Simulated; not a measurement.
The system is TiPd.

```
Pd Ti
1.0
     2.81471    0.00000    0.00000
     0.00000    2.81471    0.00000
     0.00000    0.00000    3.86576
Pd Ti
1 1
Cartesian
  1.4074 1.4074 1.9329
  0.0000 0.0000 0.0000
```

The cell comes from a database or a generator and needn't be the stable form of this composition.

Base run:

```yaml
Program: an electronic-structure code
Functional: PBEsol
Potentials_or_basis: all-electron LAPW, scalar-relativistic
Cutoff: 253 eV (chosen from the basis error)
Basis_error_allowed: 0.001 eV/atom
k_mesh: 9 × 9 × 7
Occupations: fermi-dirac, width 0.05 eV
Spin: no spin polarisation
```

Its results: pressure -4.0 GPa.

**Question.** The run is repeated on the same cell with these changes: functional from PBEsol to LDA. What comes out?

**Answer.** Pressure -9.1 GPa.

LDA binds more tightly than PBEsol, so the same cell stands under less pressure.

Wall times with 2 atoms in the input: LDA band structure, 20 s; PBEsol band structure, 24 s. They ran on one thread of Arm Neoverse V2. The times give a sense of scale, and aren't a controlled comparison. The hosts were shared, and the program was a development build.
